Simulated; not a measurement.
The calculation used an electronic-structure code, DFT PBEsol, scalar-relativistic, plane waves, PAW.

Structure of LiC$_{6}$:

```
CELL_PARAMETERS angstrom
4.30943 0.00000 0.00000
-2.15472 3.73208 0.00000
0.00000 0.00000 3.65978
ATOMIC_POSITIONS crystal
Li 0.00000 0.00000 0.00000
C 0.00000 0.33362 0.50000
C 0.66638 0.66638 0.50000
C 0.33362 0.00000 0.50000
C 0.00000 0.66638 0.50000
C 0.33362 0.33362 0.50000
C 0.66638 0.00000 0.50000
```

Settings: cutoff 420 eV, Γ-centred mesh 12×12×10 on the computed 7-atom cell, Gaussian smearing of 0.10 eV; no spin polarisation.

Levels along Γ–M–K–Γ–A–L–H–A | L–M | H–K, in eV from the Fermi level, sorted by energy at each point. Points in fractions of the primitive reciprocal vectors: Γ (0.000 0.000 0.000), M (0.500 0.000 0.000), K (0.333 0.333 0.000), A (0.000 0.000 0.500), L (0.500 0.000 0.500), H (0.333 0.333 0.500).
```
point k (1/Å, with 2π) band 11  band 12  band 13  band 14  band 15  band 16  band 17
    Γ             0.000    -4.29    -1.36    -1.36    -1.01    -1.01     1.43     6.41
    -             0.120    -4.38    -1.91    -1.81    -0.58    -0.48     1.46     6.41
    -             0.240    -4.64    -2.67    -2.31    -0.15     0.28     1.56     6.33
    -             0.361    -5.06    -3.47    -2.73     0.14     1.11     1.73     5.94
    -             0.481    -5.60    -4.27    -3.06     0.31     1.96     2.02     5.36
    -             0.601    -6.24    -5.03    -3.30     0.40     2.24     2.98     4.77
    -             0.722    -6.94    -5.73    -3.44     0.44     2.53     3.98     4.28
    M             0.842    -6.65    -6.20    -3.49     0.45     2.67     4.07     4.98
    -             0.911    -6.63    -6.18    -3.58     0.56     2.69     4.06     4.95
    -             0.981    -6.59    -6.14    -3.80     0.85     2.73     4.04     4.85
    -             1.050    -6.52    -6.07    -4.12     1.27     2.81     3.99     4.69
    -             1.119    -6.42    -5.98    -4.49     1.78     2.92     3.91     4.46
    -             1.189    -6.31    -5.86    -4.88     2.36     3.05     3.79     4.18
    -             1.258    -6.18    -5.71    -5.25     2.96     3.22     3.62     3.88
    K             1.328    -6.10    -5.53    -5.53     3.42     3.42     3.52     3.64
    -             1.467    -6.53    -5.38    -5.11     2.90     2.97     2.99     3.91
    -             1.605    -6.18    -4.86    -4.60     2.23     2.31     2.52     4.51
    -             1.744    -5.68    -4.23    -4.01     1.58     1.63     2.14     5.19
    -             1.883    -5.17    -3.52    -3.36     0.93     0.95     1.83     5.88
    -             2.022    -4.73    -2.76    -2.66     0.26     0.26     1.61     6.32
    -             2.161    -4.41    -1.98    -1.94    -0.44    -0.42     1.47     6.41
    Γ             2.300    -4.29    -1.36    -1.36    -1.01    -1.01     1.43     6.41
    -             2.422    -4.29    -1.44    -1.44    -1.07    -1.07     1.60     6.47
    -             2.545    -4.29    -1.67    -1.67    -1.22    -1.22     2.11     6.57
    -             2.668    -4.28    -1.97    -1.97    -1.42    -1.42     2.88     6.65
    -             2.790    -4.28    -2.27    -2.27    -1.64    -1.64     3.85     6.70
    -             2.913    -4.27    -2.52    -2.52    -1.82    -1.82     4.91     6.73
    -             3.036    -4.27    -2.69    -2.69    -1.95    -1.95     5.87     6.75
    A             3.158    -4.27    -2.75    -2.75    -1.99    -1.99     6.32     6.76
    -             3.279    -4.36    -3.19    -3.10    -1.67    -1.55     6.38     6.78
    -             3.399    -4.62    -3.93    -3.58    -1.26    -0.80     6.56     6.83
    -             3.519    -5.03    -4.72    -4.01    -0.97     0.07     6.79     6.94
    -             3.639    -5.57    -5.51    -4.34    -0.79     1.02     7.06     7.10
    -             3.760    -6.27    -6.21    -4.59    -0.69     2.03     6.40     6.49
    -             3.880    -6.98    -6.91    -4.73    -0.65     3.10     5.32     5.82
    L             4.000    -7.54    -7.54    -4.78    -0.63     4.18     4.22     5.58
    -             4.069    -7.53    -7.51    -4.86    -0.53     4.15     4.17     5.59
    -             4.139    -7.41    -7.39    -5.09    -0.23     4.03     4.05     5.61
    -             4.208    -7.24    -7.22    -5.40     0.20     3.81     3.89     5.63
    -             4.278    -7.09    -7.07    -5.77     0.73     3.53     3.68     5.67
    -             4.347    -7.00    -6.96    -6.16     1.32     3.22     3.43     5.69
    -             4.417    -6.98    -6.91    -6.55     1.95     2.87     3.16     5.68
    H             4.486    -7.00    -6.92    -6.84     2.51     2.51     2.96     5.67
    -             4.625    -6.61    -6.55    -6.48     1.78     2.13     4.06     5.83
    -             4.764    -6.15    -6.00    -5.97     1.07     1.44     5.43     6.25
    -             4.903    -5.65    -5.38    -5.37     0.39     0.73     6.54     6.73
    -             5.041    -5.15    -4.72    -4.67    -0.27     0.01     6.71     6.92
    -             5.180    -4.70    -4.00    -3.94    -0.92    -0.74     6.63     6.78
    -             5.319    -4.39    -3.26    -3.21    -1.56    -1.48     6.41     6.78
    A             5.458    -4.27    -2.75    -2.75    -1.99    -1.99     6.32     6.76
    L             5.458    -7.54    -7.54    -4.78    -0.63     4.18     4.22     5.58
    -             5.581    -7.54    -7.49    -4.73    -0.59     4.22     4.26     5.58
    -             5.703    -7.47    -7.38    -4.57    -0.46     4.32     4.35     5.57
    -             5.826    -7.21    -7.19    -4.33    -0.27     4.47     4.50     5.29
    -             5.949    -7.01    -6.86    -4.05    -0.04     4.28     4.65     4.66
    -             6.071    -6.83    -6.54    -3.77     0.20     3.44     4.73     4.82
    -             6.194    -6.70    -6.29    -3.57     0.38     2.87     4.24     4.94
    M             6.316    -6.65    -6.20    -3.49     0.45     2.67     4.07     4.98
    H             6.316    -7.00    -6.92    -6.84     2.51     2.51     2.96     5.67
    -             6.439    -6.94    -6.92    -6.81     2.56     2.56     2.98     5.68
    -             6.562    -6.76    -6.76    -6.71     2.70     2.70     3.05     5.70
    -             6.684    -6.57    -6.50    -6.50     2.90     2.90     3.15     5.72
    -             6.807    -6.41    -6.18    -6.18     3.15     3.15     3.27     4.95
    -             6.929    -6.25    -5.86    -5.86     3.39     3.39     3.40     4.16
    -             7.052    -6.14    -5.62    -5.62     3.48     3.55     3.55     3.64
    K             7.175    -6.10    -5.53    -5.53     3.42     3.42     3.52     3.64
```

Cost: a run of the PBEsol single point behind this (7 atoms in its input) needed 28 s of wall time on 2 threads of Arm Neoverse V2, with a peak memory of 0.53 GiB. Command: `dft run input.yaml --threads 2 --pin off --max-ram 5120MiB --backend cpu --events-out ev --progress --plain --runs-dir out`. The host was shared, and the program was a development build.
